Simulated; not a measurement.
GaNi: strain energy, fitted

GaNi, Pm-3m, a = 2.918 Å. The structure is a Materials Project entry; whether it is the stable form wasn't checked. The program: PBE, PAW, 420 eV, Γ-centred 14×14×14 mesh on 2 atoms, Gaussian smearing 0.10 eV; no spin polarisation. Series: biaxial strain in the a-b plane, c and atoms relaxed; x is the strain in per cent. y is the free energy over the unstrained cell, V0 = 12.424 Å³/atom.

| x (%) | y (meV/atom) |
| --- | --- |
| -6.0 | 17.00 |
| -4.0 | 8.36 |
| -2.0 | 2.36 |
| 0.0 | 0.00 |
| 2.0 | 3.01 |
| 4.0 | 11.60 |
| 6.0 | ? |

Question: Fit y = c2 x² + c3 x³ to the other rows, turn c2 into a modulus, and predict the missing energy.

Answer: Least squares on the rows shown. y = 0.62627 x² + 0.025656 x³. In eV per unit strain² c2 is 6.263; M is the biaxial modulus (E = M V0 ε²): 6.263 × 160.2 / (12.424) = 81 GPa. At x = 6.0 the fit asked for gives 28.09 meV/atom. The run gave 28.17 meV/atom, so the fit is 0.08 meV/atom too low, within the rms miss on the fitted rows (0.14 meV/atom).

Wall-clock times with 2 atoms in the input, where recorded: PBE single point, 2.1 s; PBE cell relaxation (6 runs), 25 to 42 s each. They ran on one thread (processor not recorded). Each time covers all that its run computed. The program was a development build.
